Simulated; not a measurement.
**Orbital character of the bands of HCl**

```yaml
crystal:
  lattice:
    - [2.91250, -2.52650, 0.00000]
    - [2.91250, 2.52650, 0.00000]
    - [0.00000, 0.00000, 5.37300]
  atoms:
    - { symbol: H, position: [0.91900, 0.08100, 0.83000] }
    - { symbol: H, position: [0.08100, 0.91900, 0.33000] }
    - { symbol: Cl, position: [0.75000, 0.25000, 0.00000] }
    - { symbol: Cl, position: [0.25000, 0.75000, 0.50000] }
```

Atoms are numbered in the order listed.

The cell comes from COD entry 9016437, which wasn't checked; take it as a given geometry.

Level of theory: DFT, PBE, all-electron LAPW, scalar-relativistic.

Sampling and basis: a Γ-centred 8×8×6 k mesh, Fermi–Dirac smearing of 0.01 eV, basis error target 1 meV/atom, no spin polarisation.

Weights are projections on a minimal set of Löwdin-orthogonalised atomic shells, summed over atoms of an element; the rest lies outside that basis, and weights on diffuse cation s shells are inflated where empty shells are missing from it. Energies are in eV from the valence-band top.

Points: F0 (0.562, 0.438, 0.000), Z (0.000, 0.000, -0.500).

| state | character |
| --- | --- |
| F0, -13.75 eV | ? |
| F0, -4.61 eV | ? |
| F0, -4.42 eV | ? |
| F0, -1.68 eV | Cl 3p 100 % |
| F0, -0.98 eV | Cl 3p 99 % |
| F0, -0.73 eV | Cl 3p 99 % |
| F0, -0.57 eV | Cl 3p 100 % |
| Z, -4.39 eV (×2) | ? |
| Z, -0.77 eV (×2) | Cl 3p 98 % |
| Z, -0.20 eV (×2) | Cl 3p 100 % |

What belongs in the row "F0, -13.75 eV", column "character"?

Cl 3s 85 %, H 1s 13 %.

Fill in "character" for the row "F0, -4.42 eV".

Cl 3p 67 %, H 1s 19 %, Cl 3s 11 %.

Give the missing entry: row "F0, -4.61 eV", column "character".

Cl 3p 66 %, H 1s 23 %, Cl 3s 10 %.

Give the missing entry: row "Z, -4.39 eV (×2)", column "character".

Cl 3p 68 %, H 1s 17 %, Cl 3s 11 %.

The run behind this (4 atoms in its input) took 3.2 min (wall time) on one thread of Arm Neoverse V1. Command: `dft run input.yaml --threads 1 --pin off --max-ram 3072MiB --backend cpu --events-out ev --progress --plain --runs-dir out`. The host was shared, and the program was a development build.
